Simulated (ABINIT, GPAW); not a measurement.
Measured and computed band gap of 6 crystals

Computed band gap (eV) beside measured values. Gaps hold for the cell as given (a database cell, not always the measured one). They are the smaller of the mesh's gap and, where one was run, the band path's. Brackets give the space group and the cell's volume in Å³ per atom. Spin polarisation and spin-orbit coupling are off unless named.

- PBE: ABINIT (JTH PAW PBE v2.0) for C, SiC, PbTe; GPAW (GPAW PAW data sets (gpaw-data 1.2.1)) for MgO, BN, PbSe; cutoffs 544 to 800 eV; k meshes of 343 to 2197 points
- HCTH407: ABINIT (JTH PAW PBE v2.0, made for PBE); cutoffs 463 to 707 eV; k meshes of 343 to 2197 points
- r2SCAN: GPAW (GPAW PAW data sets (gpaw-data 1.2.1), made for PBE); cutoffs 600 to 800 eV; k meshes of 343 to 2197 points

| crystal | measured | T (K) | PBE | HCTH407 | r2SCAN |
| --- | --- | --- | --- | --- | --- |
| C (Fd-3m; 5.67) | 5.47 | 300 | 4.13 | 4.24 | 4.34 |
| SiC (F-43m; 10.35) | 2.42 | - | ? | 1.71 | 1.74 |
| MgO (Fm-3m; 9.22) | 7.77 | 295 | 4.89 | 5.33 | 5.80 |
| BN (F-43m; 5.96) | 6.4 | 300 | ? | 4.71 | 4.99 |
| PbSe (Fm-3m; 28.67) | 0.28 | 300 | ? | 0.64 | 0.53 |
| PbTe (Fm-3m; 33.73) | 0.19 | 4 | 0.71 | 0.98 | 0.98 |

Measured values are compiled from printed reference works, often rounded. A dash under T means that the source gives none. Measured gaps of wide-gap crystals can be optical edges, which lie under the fundamental gap.

**Question.** What would PBE give where the table is open?

**Answer.** SiC 1.36; BN 4.46; PbSe 0.24 eV. Over all rows, as printed, its mean signed error is -1.12 eV and its mean absolute error 1.30 eV. Semilocal Kohn-Sham gaps usually fall short of quasiparticle gaps. The runs are for a static lattice, while the measurements hold temperature and zero-point motion. No column holds spin-orbit coupling, which bears on the band edges of PbSe, PbTe and lowers the gaps of lead salts by tenths of an eV. Semilocal gaps of lead salts at or over the measured ones come from the missing coupling. Columns can differ in programs, potentials and cutoffs within a row, which adds scatter of its own. Where several set-ups ran one level, the entry is one near their median; a run lay far from it for BN, PbTe, MgO.

Wall-clock times with 2 atoms in the input: PBE band structure in GPAW (3 runs), 15 to 72 s each; r2SCAN band structure in GPAW (6 runs), 32 s to 4.5 min each. They ran on one thread of various Arm Neoverse and Intel Xeon processors. The times give a sense of scale, and aren't a controlled comparison. The hosts were shared, so the times are rough.
